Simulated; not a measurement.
## AlFe polymorphs, one row open

Method: DFT PBE, scalar-relativistic, plane waves, PAW. Settings: cutoff 420 eV, Γ-centred meshes spaced at most about 0.3 Å⁻¹, and about 0.25 Å⁻¹ or finer for metals (2π included), Gaussian smearing. Spin is collinear.

These are static total energies at zero pressure. Rows are sorted by volume; energies count from the lowest form computed. Coordination counts all near atoms (those within 1.25 times the shortest distance at each site; a plus sign parts nearer from farther groups).

```
row                          form    source  atoms    coordination  V (Å³/atom)  gap on mesh (eV)           moments  ΔE (meV/atom)
  1  caesium chloride type, Pm-3m       COD      2  Al 8+6, Fe 8+6         11.9                 0  parallel, 0.7 μB              0
  2                      I4_1/amd  invented      4  Al 8+6, Fe 8+6         12.6                 0  parallel, 2.0 μB              ?
  3                         P-6m2  invented      2    Al 12, Fe 12         12.9                 0  parallel, 2.1 μB            119
  4                          Cccm  invented      4  Al 8+4, Fe 6+8         13.5                 0  parallel, 2.1 μB            349
  5         rock salt type, Fm-3m  invented      2      Al 6, Fe 6         14.8                 0  parallel, 2.1 μB            713
```

The cell of row 2:

```xyz
4
Lattice="-2.0829 2.0829 2.9111 2.0829 -2.0829 2.9111 2.0829 2.0829 -2.9111" Properties=species:S:1:pos:R:3 pbc="T T T"
Al    0.0000    0.0000    2.9111
Al    2.0829    0.0000    1.4556
Fe    0.0000    0.0000    0.0000
Fe    0.0000    2.0829    1.4556
```

Problem. How far above the lowest form does the open row lie?

Solution. 124 meV/atom, which puts it level, within the accuracy, with row 3 and below row 4. Counting all near atoms, row 2 and the lowest form (row 1) both have Al 8+6, Fe 8+6.

The lowest form is a structure that the Crystallography Open Database (COD) lists.

The k mesh leaves some 4 meV/atom of noise in the energy of each metallic cell. The magnetic state reached may not be the lowest. Cells relaxed within their symmetry can be saddle points. Some types were kept out of the candidates beforehand, so the set may lack a known form.
